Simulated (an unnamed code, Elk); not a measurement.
## CdS: the valence top measured from core levels

```yaml
crystal:
  lattice:
    - [4.13480, 0.00000, 0.00000]
    - [-2.06740, 3.58084, 0.00000]
    - [0.00000, 0.00000, 6.74900]
  atoms:
    - { symbol: Cd, position: [0.33333, 0.66667, 0.00000] }
    - { symbol: Cd, position: [0.66667, 0.33333, 0.50000] }
    - { symbol: S, position: [0.33333, 0.66667, 0.38500] }
    - { symbol: S, position: [0.66667, 0.33333, 0.88500] }
```

Atoms are numbered in the order listed.

Conventional cell: a = 4.135 Å, b = 4.135 Å, c = 6.749 Å, α = 90.00°, β = 90.00°, γ = 120.00°. Cd (atom 1) has 4 S at 2.51 to 2.60 Å as nearest neighbours. S (atom 3) has 4 Cd at 2.51 to 2.60 Å as nearest neighbours.

The cell is COD entry 9008862, as deposited and not checked against the literature; nothing was relaxed. It differs from other determinations.

Method: Elk 11.2.3 with local patches, DFT, PBE, all-electron APW+lo, Dirac cores, scalar-relativistic bands.

The runs use a Γ-centred 7×7×4 k mesh, Fermi–Dirac smearing of 0.0272 eV, R·Kmax = 8 on the mean sphere radius, lmax = 10, no spin polarisation; local orbitals for empty d or f shells were added to the species files; the unnamed code's LAPW agrees with Elk's plain run of this crystal within 0.15 eV in the gap (where the two part, Elk's levels and gaps are left out).

The cell is scaled evenly. Fractional coordinates are held (clamped ions).

Sphere radii are held at Cd 2.36, S 2.00 bohr; cores are solved by the Dirac equation on point nuclei.

Only quantities that a quadratic follows smoothly over the whole series are listed; rougher ones are left out.

```
ln(V/Vcell)  Cd 4s below the valence top (eV)  S 2p3/2 below the valence top (eV)
    -0.0619                           101.427                             148.941
    -0.0408                           101.376                             148.900
    -0.0202                           101.330                             148.861
    -0.0101                           101.309                             148.843
     0.0000                           101.290                             148.825
     0.0198                           101.254                             148.793
     0.0392                           101.223                             148.762
     0.0583                           101.195                             148.734
```

Problem. Fit the series: how does the valence top move against each core level?

Solution. Least-squares fits y = p0 + p1 x + p2 x² to the rows give Cd 4s below the valence top (eV): p1 = -1.91, p2 = 5; S 2p3/2 below the valence top (eV): p1 = -1.71, p2 = 2.5. Were the core levels fixed on an absolute scale, p1 would be the deformation potential of the valence top; they shift too, and differently on each atom.

Problem. One run, at ln(V/Vcell) = 0.0100, is withheld. Predict its row.

Solution. The fits give 101.271, 148.809; the run gave 101.271, 148.809.

Wall times with 4 atoms in the input: unnamed code, 99 s, on one thread of Arm Neoverse N1 or Arm Neoverse V1 (where recorded). The times give a sense of scale. Some hosts were shared, so the times are rough. The unnamed code was a development build.
